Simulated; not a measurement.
**Random displacements in InSb**

Theory: DFT PBEsol, scalar-relativistic, plane waves, PAW. Cutoff 420 eV, Γ-centred 8×8×8 k-points, Gaussian smearing of 0.15 eV. No spin polarisation. Energies are free energies at this smearing, counted from the undisturbed cell; pressure is positive in compression.

Reference structure (as given, not relaxed at this level):

```xyz
8
Lattice="6.4782 0.0000 0.0000 0.0000 -6.4782 0.0000 0.0000 0.0000 -6.4782" Properties=species:S:1:pos:R:3 pbc="T T T"
In    0.0000   -3.2391   -3.2391
In    3.2391    0.0000   -3.2391
In    3.2391   -3.2391    0.0000
In    0.0000    0.0000    0.0000
Sb    4.8586   -4.8586   -4.8586
Sb    1.6196   -1.6196   -4.8586
Sb    1.6196   -4.8586   -1.6196
Sb    4.8586   -1.6196   -1.6196
```

The atoms are displaced (Å, in the unstrained cell):

| atom | ux | uy | uz |
| --- | --- | --- | --- |
| In1 | 0.253 | -0.563 | -0.141 |
| In2 | -0.049 | 0.003 | -0.026 |
| In3 | -0.517 | 0.174 | 0.163 |
| In4 | 0.380 | 0.079 | -0.044 |
| Sb5 | 0.183 | 0.534 | 0.222 |
| Sb6 | -0.367 | 0.209 | -0.158 |
| Sb7 | -0.209 | -0.066 | -0.001 |
| Sb8 | 0.326 | -0.372 | -0.016 |

The cell is not strained.

What are the energy change, the stress and the forces?

ΔE = 991.4 meV/atom; stress (xx, yy, zz, yz, xz, xy; compression positive) (10.32, 7.34, 13.83, -5.45, 8.35, -0.47) GPa.
| atom | Fx (eV/Å) | Fy | Fz |
| --- | --- | --- | --- |
| In1 | 5.61 | 5.16 | 3.33 |
| In2 | 1.22 | -0.50 | 0.06 |
| In3 | 2.53 | -0.97 | -1.48 |
| In4 | -5.85 | 1.53 | -1.69 |
| Sb5 | -9.37 | -3.86 | -7.18 |
| Sb6 | 2.10 | -3.08 | 6.11 |
| Sb7 | 4.88 | 0.74 | 0.51 |
| Sb8 | -1.12 | 0.98 | 0.35 |

Cost: 1 run of about 6 core-minutes, on Oxide Virtual Turin-like Processor (Zen 5) (shared hosts).